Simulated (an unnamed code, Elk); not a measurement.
# ZrO$_{2}$: levels along high-symmetry lines

```
CELL_PARAMETERS angstrom
3.59610 0.00000 0.00000
0.00000 3.59610 0.00000
0.00000 0.00000 5.17700
ATOMIC_POSITIONS crystal
Zr 0.00000 0.00000 0.00000
Zr 0.50000 0.50000 0.50000
O 0.00000 0.50000 0.20300
O 0.00000 0.50000 0.70300
O 0.50000 0.00000 0.29700
O 0.50000 0.00000 0.79700
```

Atom numbers follow the list: Zr1, Zr2, O3, O4, O5, O6.

The geometry is COD entry 2300612, unchecked; take it as a test cell.

Method: Elk 11.2.3 with local patches, DFT, PBE, all-electron APW+lo, Dirac cores, scalar-relativistic bands.

Numerical set-up: a Γ-centred 6×6×4 k mesh, Fermi–Dirac smearing of 0.0136 eV, R·Kmax = 7.5 on the mean sphere radius, lmax = 10, no spin polarisation; the unnamed code's LAPW agrees with Elk's plain run of this crystal within 0.15 eV in the gap (where the two part, Elk's levels and gaps are left out).

Points in fractions of the reciprocal vectors of this cell: Γ (0, 0, 0), X (0, 0.5, 0), M (0.5, 0.5, 0), Z (0, 0, 0.5), R (0, 0.5, 0.5), A (0.5, 0.5, 0.5). The path runs Γ–X–M–Γ–Z–R–A–Z–X. Energies are in eV from the top of the valence band; (×n) counts levels within 4 meV of each other, which need not be degenerate by symmetry.

(1) Metal or insulator at this level of theory?

(2) Tabulate bands 20 to 27, counted from the lowest band of the run, along the path.

(3) What is the character of the state at the top of the valence band on the path?

(4) What is the character of the state at the bottom of the conduction band on the path?

## Answers

(1) An insulator or semiconductor: gap 4.02 eV, indirect from the line M (0.5, 0.5, 0)–Γ to Γ.

(2) 
```json
{"k (1/Å)": "0.00", "point": "Γ", "band 20": "-1.28", "band 21": "-0.55", "band 22": "-0.12", "band 23": "-0.12", "band 24": "-0.12", "band 25": "4.02", "band 26": "4.54", "band 27": "5.13"}
{"k (1/Å)": "0.13", "point": "", "band 20": "-1.30", "band 21": "-0.57", "band 22": "-0.24", "band 23": "-0.15", "band 24": "-0.11", "band 25": "4.13", "band 26": "4.59", "band 27": "5.10"}
{"k (1/Å)": "0.27", "point": "", "band 20": "-1.36", "band 21": "-0.65", "band 22": "-0.55", "band 23": "-0.18", "band 24": "-0.07", "band 25": "4.41", "band 26": "4.68", "band 27": "5.01"}
{"k (1/Å)": "0.40", "point": "", "band 20": "-1.54", "band 21": "-0.95", "band 22": "-0.70", "band 23": "-0.21", "band 24": "-0.03", "band 25": "4.72", "band 26": "4.73", "band 27": "4.87"}
{"k (1/Å)": "0.54", "point": "", "band 20": "-1.82", "band 21": "-1.35", "band 22": "-0.76", "band 23": "-0.24", "band 24": "-0.02", "band 25": "4.65", "band 26": "4.70", "band 27": "5.03"}
{"k (1/Å)": "0.67", "point": "", "band 20": "-2.14", "band 21": "-1.70", "band 22": "-0.93", "band 23": "-0.22", "band 24": "-0.03", "band 25": "4.53", "band 26": "4.56", "band 27": "5.24"}
{"k (1/Å)": "0.81", "point": "", "band 20": "-1.99", "band 21": "-1.67", "band 22": "-1.25", "band 23": "-0.15", "band 24": "-0.08", "band 25": "4.45", "band 26": "4.46", "band 27": "5.36"}
{"k (1/Å)": "0.87", "point": "X", "band 20": "-2.10", "band 21": "-1.45", "band 22": "-1.45", "band 23": "-0.11", "band 24": "-0.11", "band 25": "4.44", "band 26": "4.44", "band 27": "5.39"}
{"k (1/Å)": "0.95", "point": "", "band 20": "-2.02", "band 21": "-1.42", "band 22": "-1.42", "band 23": "-0.12", "band 24": "-0.12", "band 25": "4.46", "band 26": "4.46", "band 27": "5.38"}
{"k (1/Å)": "1.09", "point": "", "band 20": "-1.72", "band 21": "-1.18", "band 22": "-1.18", "band 23": "-0.15", "band 24": "-0.15", "band 25": "4.59", "band 26": "4.59", "band 27": "5.32"}
{"k (1/Å)": "1.24", "point": "", "band 20": "-1.48", "band 21": "-0.86", "band 22": "-0.86", "band 23": "-0.25", "band 24": "-0.25", "band 25": "4.80", "band 26": "4.80", "band 27": "5.23"}
{"k (1/Å)": "1.38", "point": "", "band 20": "-1.30", "band 21": "-0.59", "band 22": "-0.59", "band 23": "-0.40", "band 24": "-0.40", "band 25": "4.97", "band 26": "4.97", "band 27": "5.19"}
{"k (1/Å)": "1.53", "point": "", "band 20": "-1.20", "band 21": "-0.63", "band 22": "-0.63", "band 23": "-0.39", "band 24": "-0.39", "band 25": "5.07", "band 26": "5.07", "band 27": "5.24"}
{"k (1/Å)": "1.67", "point": "", "band 20": "-1.14", "band 21": "-0.82", "band 22": "-0.82", "band 23": "-0.31", "band 24": "-0.31", "band 25": "5.12", "band 26": "5.12", "band 27": "5.33"}
{"k (1/Å)": "1.75", "point": "M", "band 20": "-1.12", "band 21": "-0.86", "band 22": "-0.86", "band 23": "-0.30", "band 24": "-0.30", "band 25": "5.13", "band 26": "5.13", "band 27": "5.34"}
{"k (1/Å)": "1.82", "point": "", "band 20": "-1.08", "band 21": "-0.86", "band 22": "-0.79", "band 23": "-0.33", "band 24": "-0.30", "band 25": "5.12", "band 26": "5.13", "band 27": "5.32"}
{"k (1/Å)": "1.97", "point": "", "band 20": "-0.89", "band 21": "-0.83", "band 22": "-0.54", "band 23": "-0.51", "band 24": "-0.26", "band 25": "5.03", "band 26": "5.08", "band 27": "5.26"}
{"k (1/Å)": "2.11", "point": "", "band 20": "-0.99", "band 21": "-0.93", "band 22": "-0.53", "band 23": "-0.26", "band 24": "-0.23", "band 25": "4.97", "band 26": "5.00", "band 27": "5.24"}
{"k (1/Å)": "2.26", "point": "", "band 20": "-1.64", "band 21": "-0.96", "band 22": "-0.30", "band 23": "-0.22", "band 24": "-0.08", "band 25": "4.87", "band 26": "5.08", "band 27": "5.20"}
{"k (1/Å)": "2.40", "point": "", "band 20": "-1.84", "band 21": "-0.97", "band 22": "-0.25", "band 23": "-0.18", "band 24": "0.00", "band 25": "4.81", "band 26": "5.07", "band 27": "5.11"}
{"k (1/Å)": "2.55", "point": "", "band 20": "-1.60", "band 21": "-0.95", "band 22": "-0.30", "band 23": "-0.14", "band 24": "-0.01", "band 25": "4.69", "band 26": "4.92", "band 27": "5.01"}
{"k (1/Å)": "2.69", "point": "", "band 20": "-1.42", "band 21": "-0.82", "band 22": "-0.34", "band 23": "-0.13", "band 24": "-0.05", "band 25": "4.42", "band 26": "4.74", "band 27": "5.04"}
{"k (1/Å)": "2.84", "point": "", "band 20": "-1.32", "band 21": "-0.60", "band 22": "-0.26", "band 23": "-0.13", "band 24": "-0.10", "band 25": "4.14", "band 26": "4.60", "band 27": "5.10"}
{"k (1/Å)": "2.98", "point": "Γ", "band 20": "-1.28", "band 21": "-0.55", "band 22": "-0.12", "band 23": "-0.12", "band 24": "-0.12", "band 25": "4.02", "band 26": "4.54", "band 27": "5.13"}
{"k (1/Å)": "3.12", "point": "", "band 20": "-1.15", "band 21": "-0.76", "band 22": "-0.31", "band 23": "-0.11", "band 24": "-0.11", "band 25": "4.05", "band 26": "4.59", "band 27": "5.14"}
{"k (1/Å)": "3.25", "point": "", "band 20": "-0.89", "band 21": "-0.89", "band 22": "-0.81", "band 23": "-0.08", "band 24": "-0.08", "band 25": "4.15", "band 26": "4.73", "band 27": "5.11"}
{"k (1/Å)": "3.39", "point": "", "band 20": "-1.51", "band 21": "-0.66", "band 22": "-0.66", "band 23": "-0.05", "band 24": "-0.05", "band 25": "4.29", "band 26": "4.91", "band 27": "4.92"}
{"k (1/Å)": "3.52", "point": "", "band 20": "-2.29", "band 21": "-0.53", "band 22": "-0.53", "band 23": "-0.03", "band 24": "-0.03", "band 25": "4.49", "band 26": "4.70", "band 27": "5.09"}
{"k (1/Å)": "3.59", "point": "Z", "band 20": "-2.67", "band 21": "-0.51", "band 22": "-0.51", "band 23": "-0.03", "band 24": "-0.03", "band 25": "4.59", "band 26": "4.59", "band 27": "5.16"}
{"k (1/Å)": "3.66", "point": "", "band 20": "-2.65", "band 21": "-0.53", "band 22": "-0.52", "band 23": "-0.06", "band 24": "-0.05", "band 25": "4.59", "band 26": "4.61", "band 27": "5.15"}
{"k (1/Å)": "3.79", "point": "", "band 20": "-2.50", "band 21": "-0.70", "band 22": "-0.59", "band 23": "-0.23", "band 24": "-0.15", "band 25": "4.57", "band 26": "4.75", "band 27": "5.08"}
{"k (1/Å)": "3.93", "point": "", "band 20": "-2.22", "band 21": "-1.00", "band 22": "-0.73", "band 23": "-0.52", "band 24": "-0.31", "band 25": "4.55", "band 26": "4.92", "band 27": "4.95"}
{"k (1/Å)": "4.06", "point": "", "band 20": "-1.90", "band 21": "-1.34", "band 22": "-0.90", "band 23": "-0.83", "band 24": "-0.46", "band 25": "4.56", "band 26": "4.77", "band 27": "5.04"}
{"k (1/Å)": "4.19", "point": "", "band 20": "-1.78", "band 21": "-1.46", "band 22": "-1.08", "band 23": "-1.08", "band 24": "-0.59", "band 25": "4.61", "band 26": "4.62", "band 27": "4.97"}
{"k (1/Å)": "4.33", "point": "", "band 20": "-1.88", "band 21": "-1.24", "band 22": "-1.22", "band 23": "-1.17", "band 24": "-0.72", "band 25": "4.53", "band 26": "4.70", "band 27": "4.73"}
{"k (1/Å)": "4.46", "point": "R", "band 20": "-1.86", "band 21": "-1.29", "band 22": "-1.29", "band 23": "-0.91", "band 24": "-0.91", "band 25": "4.56", "band 26": "4.56", "band 27": "4.83"}
{"k (1/Å)": "4.60", "point": "", "band 20": "-1.73", "band 21": "-1.27", "band 22": "-1.27", "band 23": "-0.92", "band 24": "-0.92", "band 25": "4.62", "band 26": "4.62", "band 27": "4.87"}
{"k (1/Å)": "4.73", "point": "", "band 20": "-1.39", "band 21": "-1.30", "band 22": "-1.30", "band 23": "-0.91", "band 24": "-0.91", "band 25": "4.74", "band 26": "4.74", "band 27": "4.98"}
{"k (1/Å)": "4.87", "point": "", "band 20": "-1.45", "band 21": "-1.02", "band 22": "-1.02", "band 23": "-0.82", "band 24": "-0.82", "band 25": "4.89", "band 26": "4.89", "band 27": "5.14"}
{"k (1/Å)": "5.00", "point": "", "band 20": "-1.61", "band 21": "-0.99", "band 22": "-0.99", "band 23": "-0.49", "band 24": "-0.49", "band 25": "5.03", "band 26": "5.03", "band 27": "5.28"}
{"k (1/Å)": "5.14", "point": "", "band 20": "-1.74", "band 21": "-1.12", "band 22": "-1.12", "band 23": "-0.21", "band 24": "-0.21", "band 25": "5.13", "band 26": "5.13", "band 27": "5.43"}
{"k (1/Å)": "5.27", "point": "", "band 20": "-1.81", "band 21": "-1.33", "band 22": "-1.33", "band 23": "-0.06", "band 24": "-0.06", "band 25": "5.17", "band 26": "5.17", "band 27": "5.57"}
{"k (1/Å)": "5.34", "point": "A", "band 20": "-1.82", "band 21": "-1.39", "band 22": "-1.39", "band 23": "-0.04", "band 24": "-0.04", "band 25": "5.18", "band 26": "5.18", "band 27": "5.59"}
{"k (1/Å)": "5.41", "point": "", "band 20": "-1.84", "band 21": "-1.32", "band 22": "-1.32", "band 23": "-0.06", "band 24": "-0.06", "band 25": "5.17", "band 26": "5.17", "band 27": "5.56"}
{"k (1/Å)": "5.55", "point": "", "band 20": "-1.93", "band 21": "-1.02", "band 22": "-1.02", "band 23": "-0.23", "band 24": "-0.23", "band 25": "5.09", "band 26": "5.09", "band 27": "5.45"}
{"k (1/Å)": "5.70", "point": "", "band 20": "-2.07", "band 21": "-0.77", "band 22": "-0.77", "band 23": "-0.52", "band 24": "-0.52", "band 25": "4.91", "band 26": "4.91", "band 27": "5.41"}
{"k (1/Å)": "5.85", "point": "", "band 20": "-2.24", "band 21": "-0.99", "band 22": "-0.99", "band 23": "-0.53", "band 24": "-0.53", "band 25": "4.78", "band 26": "4.78", "band 27": "5.39"}
{"k (1/Å)": "5.99", "point": "", "band 20": "-2.02", "band 21": "-1.44", "band 22": "-1.44", "band 23": "-0.41", "band 24": "-0.41", "band 25": "4.74", "band 26": "4.74", "band 27": "5.32"}
{"k (1/Å)": "6.14", "point": "", "band 20": "-1.92", "band 21": "-1.43", "band 22": "-1.43", "band 23": "-0.32", "band 24": "-0.32", "band 25": "4.74", "band 26": "4.74", "band 27": "5.24"}
{"k (1/Å)": "6.28", "point": "", "band 20": "-2.31", "band 21": "-0.91", "band 22": "-0.91", "band 23": "-0.23", "band 24": "-0.23", "band 25": "4.70", "band 26": "4.70", "band 27": "5.18"}
{"k (1/Å)": "6.43", "point": "", "band 20": "-2.58", "band 21": "-0.59", "band 22": "-0.59", "band 23": "-0.11", "band 24": "-0.11", "band 25": "4.63", "band 26": "4.63", "band 27": "5.16"}
{"k (1/Å)": "6.57", "point": "Z", "band 20": "-2.67", "band 21": "-0.51", "band 22": "-0.51", "band 23": "-0.03", "band 24": "-0.03", "band 25": "4.59", "band 26": "4.59", "band 27": "5.16"}
{"k (1/Å)": "6.71", "point": "", "band 20": "-2.17", "band 21": "-0.60", "band 22": "-0.56", "band 23": "-0.11", "band 24": "-0.08", "band 25": "4.50", "band 26": "4.74", "band 27": "5.08"}
{"k (1/Å)": "6.86", "point": "", "band 20": "-1.63", "band 21": "-0.83", "band 22": "-0.72", "band 23": "-0.32", "band 24": "-0.20", "band 25": "4.49", "band 26": "4.91", "band 27": "4.97"}
{"k (1/Å)": "7.00", "point": "", "band 20": "-1.24", "band 21": "-1.01", "band 22": "-0.98", "band 23": "-0.63", "band 24": "-0.32", "band 25": "4.58", "band 26": "4.83", "band 27": "5.06"}
{"k (1/Å)": "7.14", "point": "", "band 20": "-1.31", "band 21": "-1.03", "band 22": "-1.00", "band 23": "-0.79", "band 24": "-0.33", "band 25": "4.69", "band 26": "4.76", "band 27": "5.02"}
{"k (1/Å)": "7.28", "point": "", "band 20": "-1.70", "band 21": "-1.37", "band 22": "-0.94", "band 23": "-0.49", "band 24": "-0.23", "band 25": "4.57", "band 26": "4.81", "band 27": "4.99"}
{"k (1/Å)": "7.42", "point": "", "band 20": "-2.06", "band 21": "-1.71", "band 22": "-1.03", "band 23": "-0.28", "band 24": "-0.12", "band 25": "4.49", "band 26": "4.59", "band 27": "5.21"}
{"k (1/Å)": "7.57", "point": "", "band 20": "-1.99", "band 21": "-1.65", "band 22": "-1.28", "band 23": "-0.15", "band 24": "-0.09", "band 25": "4.44", "band 26": "4.46", "band 27": "5.36"}
{"k (1/Å)": "7.64", "point": "X", "band 20": "-2.10", "band 21": "-1.45", "band 22": "-1.45", "band 23": "-0.11", "band 24": "-0.11", "band 25": "4.44", "band 26": "4.44", "band 27": "5.39"}
```

(3) O p 71 % inside the spheres, with 25 % between them (or in higher l).

(4) Zr d 62 % inside the spheres, with 37 % between them (or in higher l).

Wall times with 6 atoms in the input: unnamed code, 33 s on 2 threads of Intel Xeon 6975P-C (Granite Rapids). The hosts were shared, so the times are rough. The unnamed code was a development build.
